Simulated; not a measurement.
# Cd$_{2}$TeSe: what symmetry allows forces and stress to be

```xyz
4
Lattice="4.3004 0.0000 0.0000 -2.1502 3.7388 0.0168 0.0000 0.0316 7.1532" Properties=species:S:1:pos:R:3 pbc="T T T"
Cd    2.1502    1.2521    3.5256
Cd    0.0000   -0.0093    0.0469
Te    0.0000    0.0591    4.4468
Se    2.1502    1.2302    0.9193
```

These are results of an electronic-structure code, DFT PBE, scalar-relativistic, plane waves, PAW, not measurements.

Cutoff 420 eV; k points 9×9×6 on the computed 4-atom cell (Γ-centred); Gaussian smearing, width 0.05 eV; no spin polarisation.

This distorted cell has space group Cm, with 2 operations.

Problem. Without a calculation: in which directions can each atom feel a force?

Solution. A force must be left unchanged by every operation that keeps its atom in place, so it lies in the space that those operations leave fixed. Atoms that the group maps onto each other feel forces of one size.
```
atom site symmetry operations at the site equivalent to atom allowed force (Cartesian)
 Cd1              m                       2                   1  in the plane normal to (1.00, 0.00, 0.00)
 Cd2              m                       2                   2  in the plane normal to (1.00, 0.00, 0.00)
 Te3              m                       2                   3  in the plane normal to (1.00, 0.00, 0.00)
 Se4              m                       2                   4  in the plane normal to (1.00, 0.00, 0.00)
```

That leaves 8 independent force components of 12, tied by 2 conditions that the forces sum to zero, so 6 remain. A relaxation in this cell that keeps the symmetry moves the atoms in these directions alone.

Problem. And the stress tensor?

Solution. It must be invariant under the point group, which leaves 4 independent components: xz, xy vanish.

Problem. Do the computed values obey this?

Solution. Yes. Forces (eV/Å):
```
Cd1  0.000  0.485 -0.647
Cd2  0.000 -0.042  0.198
Te3  0.000 -0.508  0.640
Se4  0.000  0.065 -0.191
```

Stress (GPa, compression positive, xx yy zz yz xz xy): 9.51 7.21 6.42 -0.65 0.00 0.00. The program imposes the same operations on density, forces and stress, so this confirms the analysis and is no independent test of the calculation.

Timing: the PBE single point behind this (4 atoms in its input) took 72 s (wall time) on one thread (processor not recorded). Launch command: `dft run input.yaml --threads 1 --pin off --max-ram 1331MiB --backend cpu --events-out ev --progress --plain --runs-dir out`. The program was a development build.
